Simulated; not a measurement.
## LaTe: relaxation of cell and atoms with PBEsol+U

The system is LaTe.

```
CELL_PARAMETERS angstrom
0.00000 3.21800 3.21800
3.21800 0.00000 3.21800
3.21800 3.21800 0.00000
ATOMIC_POSITIONS crystal
La 0.00000 0.00000 0.00000
Te 0.50000 0.50000 0.50000
```

```
Program             : unnamed code
Task                : relaxation of cell and atoms
Functional          : PBEsol
Potentials or basis : built-in PAW
Cutoff              : 420 eV (not typed: the program's choice for these potentials)
k mesh              : 7 × 7 × 7
Occupations         : fermi-dirac, width 0.05 eV
Spin                : no spin polarisation
Hubbard terms       : La f U = 1 eV
Hubbard projectors  : ortho-atomic (the default)
Double counting     : fll (the default)
```

| Property | Result |
| --- | --- |
| Relaxed volume | 32.72 Å³/atom |
| Relaxed cell | a = 4.523 Å, b = 4.523 Å, c = 4.523 Å, α = 60.00°, β = 60.00°, γ = 60.00° |
| Space group after relaxing (to 0.05 Å) | Fm-3m (No. 225) |
| Energy gained by relaxing | 2.2 meV/atom |
| Ionic steps | 4 |
| Pressure after relaxing | 0.0 GPa |
| Band gap on the k mesh | none (metal or under the smearing width) |

The path:
```tsv
step	energy change (eV)	largest force (eV/Å)	volume (Å³)
1	0.0000	0.0000	66.65
2	-0.0019	0.0000	64.47
3	-0.0045	0.0000	65.44
4	-0.0044	0.0000	65.44
```

Final structure:
```yaml
crystal:
  lattice:
    - [0.00000, 3.19849, 3.19849]
    - [3.19849, 0.00000, 3.19849]
    - [3.19849, 3.19849, 0.00000]
  atoms:
    - { symbol: La, position: [0.00000, 0.00000, 0.00000] }
    - { symbol: Te, position: [0.50000, 0.50000, 0.50000] }
```

Levels at points of the mesh, in eV from the Fermi level:
| k point | band 11 | band 12 | band 13 | band 14 | band 15 | band 16 | band 17 | band 18 |
| --- | --- | --- | --- | --- | --- | --- | --- | --- |
| (0.00, 0.00, 0.00) | -2.34 | -2.34 | -2.34 | -0.16 | -0.16 | -0.16 | 0.53 | 0.53 |

Eigenvalues of the final occupation matrices:
```csv
site,spin,trace,eigenvalues
site 1,1,0.09,0.01 0.01 0.01 0.01 0.02 0.02 0.02
```

Wall time 5.3 s on 2 threads of AMD EPYC 7R13 Processor (Zen 3) (shared host), peak memory 0.44 GiB.

Caveat: the magnetic or orbital state may not be the lowest; the plane-wave basis is chosen anew once the cell has moved, so the energies of steps on either side of that aren't comparable; U without spin polarisation on a metal has little footing; the PAW data sets come from PBE, with cores solved anew for the run's functional, which leaves a small shift of forces and pressure; the U is typed as a test and isn't derived for this compound. Spin-orbit coupling is left out, which matters for the levels of La, Te.
